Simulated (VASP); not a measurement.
# Co (I4_1/amd) in VASP: a series of runs, part 2 of 2

VASP 6.6.1. The steps go on from the part before.

### 4 Single point, r2SCAN, collinear spin, typed start

This run uses another cell than the first one, of 10.89 Å³/atom, 0.978 times its volume.

Contents of POSCAR:

```
Co
1.0
    2.4873648738      0.0000000000      0.0000000000
   -1.2436824369      2.1541211692      0.0000000000
    0.0000000000      0.0000000000      4.0632895034
Co
2
Direct
    0.6666666700      0.3333333300      0.2598610000
    0.3333333300      0.6666666700      0.7401390000
```

Contents of INCAR.step1:

```
  ALGO = Normal
  EDIFF = 1E-4
  ENCUT = 520
  GGA = PE
  ISMEAR = 0
  ISPIN = 2
  LASPH = T
  LCHARG = F
  LMAXMIX = 4
  LREAL = F
  LWAVE = T
  MAGMOM = 3 3
  NBANDS = 20
  NELM = 150
  PREC = Accurate
  SIGMA = 0.1
```

Contents of INCAR.step2:

```
  ALGO = Normal
  EDIFF = 1E-6
  ENCUT = 520
  ISIF = 2
  ISMEAR = 0
  ISPIN = 2
  ISTART = 1
  LASPH = T
  LCHARG = T
  LELF = T
  LMAXMIX = 4
  LMIXTAU = T
  LORBIT = 11
  LREAL = F
  LVHAR = T
  LWAVE = F
  MAGMOM = 3 3
  METAGGA = R2SCAN
  NBANDS = 20
  NELM = 150
  PREC = Accurate
  SIGMA = 0.1
```

Contents of KPOINTS:

```
k-points
0
Gamma
  9 9 4
```

Potentials or basis: VASP PAW PBE potentials, release 64 (Co).

Command:

```bash
cat potpaw_PBE.64/Co/POTCAR > POTCAR
cp INCAR.step1 INCAR
mpirun -np 1 vasp_std > vasp.out
cp INCAR.step2 INCAR
mpirun -np 1 vasp_std > vasp.out
```

OUTCAR:

```text
EDIFF = 1E-6
   ENCUT = 520
   ISIF = 2
   ISMEAR = 0
   ISPIN = 2
   ISTART = 1
   LASPH = T
   LORBIT = 11
   LREAL = F
   METAGGA = R2SCAN
   NELM = 150
   PREC = Accurate

 ion  position               nearest neighbor table
   1  0.667  0.333  0.260-   2 2.42   2 2.42   2 2.42   2 2.55   2 2.55   2 2.55
   2  0.333  0.667  0.740-   1 2.42   1 2.42   1 2.42   1 2.55   1 2.55   1 2.55

  LATTYP: Found a hexagonal cell.
 ALAT       =     2.4873648738
 C/A-ratio  =     1.6335719565

  Lattice vectors:

 A1 = (   2.4873648738,   0.0000000000,   0.0000000000)
 A2 = (  -1.2436824369,   2.1541211692,   0.0000000000)
 A3 = (   0.0000000000,   0.0000000000,   4.0632895034)

Analysis of symmetry for initial positions (statically):
=====================================================================
 Subroutine PRICEL returns:
 Original cell was already a primitive cell.

 Routine SETGRP: Setting up the symmetry group for a
 hexagonal supercell.

 Subroutine GETGRP returns: Found 12 space group operations
 (whereof 12 operations were pure point group operations)
 out of a pool of 24 trial point group operations.

The static configuration has the point symmetry D_3d.

Analysis of symmetry for dynamics (positions and initial velocities):
=====================================================================
 Subroutine PRICEL returns:
 Original cell was already a primitive cell.

 Routine SETGRP: Setting up the symmetry group for a
 hexagonal supercell.

 Subroutine GETGRP returns: Found 12 space group operations
 (whereof 12 operations were pure point group operations)
 out of a pool of 24 trial point group operations.

The dynamic configuration has the point symmetry D_3d.

Analysis of structural, dynamic, and magnetic symmetry:
[... 150 lines left out ...]

 Free energy of the ion-electron system (eV)
  ---------------------------------------------------
  ext. energy  EPLUGINS =         0.00000000
  ---------------------------------------------------
  free energy    TOTEN  =       -26.41325002 eV

  energy without entropy =      -26.40818534  energy(sigma->0) =      -26.41071768

 E-fermi :  10.2637     XC(G=0): -14.6553

 val. band max:       10.2498512472   @ k =   0.2222   0.0000   0.5000
 cond. band min:      10.2838356025   @ k =   0.2222   0.0000   0.0000
 fundamental gap:      0.0339843553
 Fermi energy:        10.2636989045

 spin component 1

 k-point     1 :       0.0000    0.0000    0.0000
  band No.  band energies     occupation
      1       0.9314      1.00000
      2       4.4663      1.00000
      3       6.8185      1.00000
      4       6.8345      1.00000
      5       6.8347      1.00000
      6       7.1598      1.00000
[... 541 lines left out ...]
     19      35.4237      0.00000
     20      37.8311      0.00000

 [... further k-points ...]

 spin component 2

 k-point     1 :       0.0000    0.0000    0.0000
  band No.  band energies     occupation
      1       0.3814      1.00000
      2       5.6822      1.00000
      3       9.1403      1.00000
      4       9.4261      1.00000
      5       9.4261      1.00000
      6       9.5664      1.00000
[... 541 lines left out ...]
     19      35.9215      0.00000
     20      38.4576      0.00000

 [... further k-points ...]

------------------------ aborting loop because EDIFF is reached ----------------------------------------

  FORCE on cell =-STRESS in cart. coord.  units (eV):
  Direction    XX          YY          ZZ          XY          YZ          ZX
  --------------------------------------------------------------------------------------
  -------------------------------------------------------------------------------------
  Total       -0.2882410     -0.2882410     -0.5046047      0.0000000      0.0000000      0.0000000
  in kB      -21.2118684    -21.2118684    -37.1342331      0.0000000      0.0000000      0.0000000
  external PRESSURE =     -26.5193233 kB  Pullay stress =       0.0000000 kB

 VOLUME and BASIS-vectors are now :
 -----------------------------------------------------------------------------
  energy-cutoff  :      520.00
  volume of cell :       21.77
      direct lattice vectors                 reciprocal lattice vectors
     2.487364874  0.000000000  0.000000000     0.402031889  0.232113220  0.000000000
    -1.243682437  2.154121169  0.000000000     0.000000000  0.464226439  0.000000000
     0.000000000  0.000000000  4.063289503     0.000000000  0.000000000  0.246106018

 POSITION                                       TOTAL-FORCE (eV/Angst)
 -----------------------------------------------------------------------------------
      1.24368      0.71804      1.05589        -0.000000     -0.000000     -0.165338
     -0.00000      1.43608      3.00740         0.000000      0.000000      0.165338
 -----------------------------------------------------------------------------------
    total drift:                                0.000000      0.000000     -0.000000

  FREE ENERGIE OF THE ION-ELECTRON SYSTEM (eV)
  ---------------------------------------------------
  free  energy   TOTEN  =       -26.4132500153 eV

  energy  without entropy=      -26.4081853396  energy(sigma->0) =      -26.41071768

 total charge

# of ion       s       p       d       tot
------------------------------------------
    1        0.513   0.568   7.211   8.292
    2        0.513   0.568   7.211   8.292
--------------------------------------------------
tot          1.027   1.135  14.422  16.584

 magnetization (x)

# of ion       s       p       d       tot
------------------------------------------
    1       -0.008  -0.078   1.970   1.884
    2       -0.008  -0.078   1.970   1.884
--------------------------------------------------
tot         -0.016  -0.156   3.940   3.767
```

OSZICAR.step1:

```text
N       E                     dE             d eps       ncg     rms          rms(c)
DAV:   1     0.860265065111E+02    0.86027E+02   -0.81921E+03  3600   0.121E+03
DAV:   2    -0.109447501633E+02   -0.96971E+02   -0.87601E+02  3460   0.217E+02
DAV:   3    -0.155535754050E+02   -0.46088E+01   -0.44277E+01  3948   0.571E+01
DAV:   4    -0.156209346329E+02   -0.67359E-01   -0.67313E-01  4220   0.611E+00
DAV:   5    -0.156229347674E+02   -0.20001E-02   -0.20000E-02  4000   0.101E+00    0.161E+01
DAV:   6    -0.144241770026E+02    0.11988E+01   -0.71568E+00  3864   0.545E+01    0.633E+00
DAV:   7    -0.140776755657E+02    0.34650E+00   -0.10737E+00  4024   0.196E+01    0.368E+00
DAV:   8    -0.140550916469E+02    0.22584E-01   -0.17507E-02  4768   0.156E+00    0.157E+00
DAV:   9    -0.140427210913E+02    0.12371E-01   -0.26377E-03  5424   0.866E-01    0.490E-01
DAV:  10    -0.140414680751E+02    0.12530E-02   -0.56246E-04  4024   0.286E-01    0.579E-02
DAV:  11    -0.140414747441E+02   -0.66690E-05   -0.73709E-05  2248   0.102E-01
   1 F= -.14041475E+02 E0= -.14036635E+02  d E =-.967865E-02  mag=     3.1856
```

It took 86 s on 1 thread of Intel Xeon Platinum 8488C (Sapphire Rapids), shared host; peak memory 0.15 GiB.

Results:

```
Free energy                                           : -26.4133 eV
Pressure                                              : -2.7 GPa
Largest force                                         : 0.165 eV/Å
Band gap on the k mesh                                : none (metal or under the smearing width)
Net moment                                            : 3.64 μB per cell
Site moments                                          : Co +1.88 μB
Valence electrons inside the program's atomic spheres : Co 8.29
```

Forces on the atoms (eV/Å):
```
Co   0.000  0.000 -0.165
Co   0.000  0.000  0.165
```

Caveat: the k mesh is coarse (spacing up to 0.39 Å⁻¹), so the values aren't converged; the PAW data sets were made with another functional, which shifts forces and pressure a little.

### 5 Single point, r2SCAN, collinear spin, typed start

This run uses another cell than the first one: it holds 4 atoms, not 2.

Contents of POSCAR:

```
Co
1.0
    1.3926417893     -4.4177458573      0.0000000000
    1.3926417893      4.4177458573      0.0000000000
    0.0000000000      0.0000000000      3.6856622581
Co
4
Direct
    0.0980000000      0.9020000000      0.9100000000
    0.5980000000      0.4020000000      0.5900000000
    0.9020000000      0.0980000000      0.0900000000
    0.4020000000      0.5980000000      0.4100000000
```

Contents of INCAR.step1:

```
SYSTEM = Co
  PREC = Accurate
  ENCUT = 520
  ISMEAR = 0
  SIGMA = 0.1
  LREAL = .FALSE.
  LASPH = .TRUE.
  NELM = 150
  ISPIN = 2
  MAGMOM = 3 3 3 3
  LMAXMIX = 4
  NBANDS = 30
  GGA = PE
  ALGO = Normal
  EDIFF = 1E-4
  LWAVE = .TRUE.
  LCHARG = .FALSE.
```

Contents of INCAR.step2:

```
SYSTEM = Co
  PREC = Accurate
  ENCUT = 520
  EDIFF = 1E-6
  ISMEAR = 0
  SIGMA = 0.1
  LREAL = .FALSE.
  LASPH = .TRUE.
  NELM = 150
  ALGO = Normal
  ISIF = 2
  LWAVE = .FALSE.
  LCHARG = .FALSE.
  ISPIN = 2
  MAGMOM = 3 3 3 3
  LORBIT = 11
  LMAXMIX = 4
  METAGGA = R2SCAN
  LMIXTAU = .TRUE.
  NBANDS = 30
  ISTART = 1
```

Contents of KPOINTS:

```
regular mesh
0
G
  6 6 6
  0 0 0
```

Command:

```bash
cat potpaw_PBE.64/Co/POTCAR > POTCAR
cp INCAR.step1 INCAR
mpirun -np 1 vasp_std > vasp.out
cp INCAR.step2 INCAR
mpirun -np 1 vasp_std > vasp.out
```

It took 11 min on 1 thread of AMD EPYC 9R45 (Zen 5), shared host; peak memory 0.25 GiB.

Results (log left out):

```yaml
Free_energy: -42.5705 eV
Pressure: 90.9 GPa
Largest_force: 11.279 eV/Å
Band_gap_on_the_k_mesh: none (metal or under the smearing width)
Net_moment: 6.62 μB per cell
Site_moments: Co +1.60 μB
Valence_electrons_inside_the_program's_atomic_spheres: Co 8.98
```

Forces on the atoms (eV/Å):
```
Co   0.000 -7.676  8.264
Co   0.000 -7.676 -8.264
Co   0.000  7.676 -8.264
Co   0.000  7.676  8.264
```

Stress tensor (GPa, compression positive):
```
114.31   0.00   0.00
  0.00  66.60   0.00
  0.00   0.00  91.72
```

Levels at points of the mesh, in eV from the Fermi level:
Spin up:
```tsv
k point	band 17	band 18	band 19	band 20	band 21	band 22	band 23	band 24	band 25	band 26
(0.00, 0.00, 0.00)	-1.22	-1.08	-0.64	-0.18	-0.18	0.18	3.04	4.43	6.44	12.38
(0.50, 0.00, 0.00)	-1.33	-1.33	-0.76	-0.76	-0.30	-0.30	3.55	3.55	8.81	8.81
(0.50, 0.50, 0.00)	-1.18	-1.02	-0.90	-0.25	-0.11	0.18	6.05	7.39	7.61	8.01
(0.00, 0.00, 0.50)	-1.56	-1.56	-0.67	-0.67	-0.65	-0.65	3.65	3.65	6.28	6.28
(0.50, 0.00, 0.50)	-0.98	-0.98	-0.71	-0.71	0.18	0.18	3.84	3.84	5.52	5.52
(0.50, 0.50, 0.50)	-1.39	-1.39	-0.74	-0.74	-0.73	-0.73	0.23	0.23	13.01	13.01
```
Spin down:
```csv
k point,band 13,band 14,band 15,band 16,band 17,band 18
"(0.00, 0.00, 0.00)",-0.90,-0.27,-0.26,-0.21,0.50,1.70
"(0.50, 0.00, 0.00)",-0.84,-0.84,-0.35,-0.35,1.27,1.27
"(0.50, 0.50, 0.00)",-0.75,-0.72,-0.35,0.84,1.59,1.79
"(0.00, 0.00, 0.50)",-1.70,-1.70,0.83,0.83,1.16,1.16
"(0.50, 0.00, 0.50)",-0.81,-0.81,-0.61,-0.61,0.80,0.80
"(0.50, 0.50, 0.50)",-1.27,-1.27,0.59,0.59,1.39,1.39
```

Caveat: the k mesh is coarse (spacing up to 0.39 Å⁻¹), so the values aren't converged; the pressure on the cell as given is tens of GPa; the PAW data sets were made with another functional, which shifts forces and pressure a little.

### 6 Overview

```tsv
cell	k mesh	gap on the mesh (eV)	pressure (GPa)	moment (μB)	largest force (eV/Å)
I4_1/amd, 11.13 Å³/atom	8 × 8 × 8	none	12.2	3.72	-
I4_1/amd, 11.89 Å³/atom	8 × 8 × 8	none	-0.3	3.94	-
P-3m1, 10.89 Å³/atom	9 × 9 × 4	none	-2.7	3.64	0.17
Cmce, 11.34 Å³/atom	6 × 6 × 6	none	90.9	6.62	11.28
```

Alike in all rows: task single point; level r2SCAN; potentials or basis VASP PAW PBE potentials, release 64 (Co); spin collinear, typed start; cutoff (eV) 520; smearing gaussian 0.1 eV; the mesh is coarse, so values aren't converged.

Caveats: all runs use coarse meshes; the PAW data sets were made with another functional, which shifts forces and pressure a little; the pressure on the cell as given is tens of GPa (some runs).

Absolute energies hang on the potentials; compare differences alone.
